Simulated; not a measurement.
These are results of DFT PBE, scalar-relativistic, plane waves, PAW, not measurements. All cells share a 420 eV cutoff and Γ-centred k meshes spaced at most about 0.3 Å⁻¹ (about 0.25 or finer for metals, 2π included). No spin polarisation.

Each guess is relaxed in cell and atoms at zero pressure, on a coarse mesh first where it starts far from rest and then on a converged one. The steps can't lower the symmetry of the start, but it can rise. Energies are static (0 K, no zero-point motion).

Two unrelaxed guesses for AlGaAs2:

A.

Space group P4/mmm (No. 123). a = 4.376 Å, b = 4.376 Å, c = 4.369 Å, α = 90.00°, β = 90.00°, γ = 90.00°
```csv
atom,site,symmetry,x,y,z
Al,1d,4/mmm,0.5000,0.5000,0.5000
Ga,1c,4/mmm,0.5000,0.5000,0.0000
As,2e,mmm.,0.5000,0.0000,0.5000
```

B.

Space group P3m1 (No. 156). a = 3.856 Å, b = 3.856 Å, c = 6.360 Å, α = 90.00°, β = 90.00°, γ = 120.00°
```csv
atom,site,symmetry,x,y,z
Al,1a,3m.,0.0000,0.0000,0.5000
Ga,1c,3m.,0.6667,0.3333,0.0000
As,1c,3m.,0.6667,0.3333,0.3740
As,1a,3m.,0.0000,0.0000,0.8740
```

Question: Do they relax into the same structure? If not, which is lower?

Answer: No. B ends lower, by 0.96 eV/atom. A: P4/mmm at 20.9 Å³/atom → P4/mmm at 30.5 Å³/atom; B: P3m1 at 20.5 Å³/atom → P3m1 at 23.6 Å³/atom. Counting As atoms around Al and Ga (those within 1.25 times the shortest such distance or 1.15 times the sum of covalent radii, 1.27 where that leaves under three; the shortest distance is added where it exceeds 1.18 times the sum of covalent radii), the end of A has Al 4, Ga 8 from 3.6 Å and the end of B has Al 4, Ga 4. End of A. Conventional cell: a = 4.838 Å, c = 5.211 Å. Al is surrounded by 4 As at 2.42 Å and 2 Ga at 2.61 Å; Ga is surrounded by 2 Al at 2.61 Å; around As lie 2 Al at 2.42 Å. End of B. Conventional cell: a = 4.046 Å, c = 6.660 Å. Al has 4 As at 2.48–2.49 Å; Ga has 4 As at 2.49 Å; As on its first site is surrounded by 3 Al at 2.48 Å and 1 Ga at 2.49 Å; 1 more site not described.

Shaken at random and relaxed again, the end of A falls into a cell with space group Pc (No. 7), 0.53 eV/atom lower, so it is a saddle point or a shallow minimum. Shaken at random and relaxed again, the end of B came back. Neither end is the lowest form computed: that has Al and Ga ordered on zinc blende sites, space group R3m (No. 160), is reached from a Materials Project cell and lies 8 meV/atom below the better end. Some structure types and database cells were kept out of the candidates from the start, so a known form may be missing.
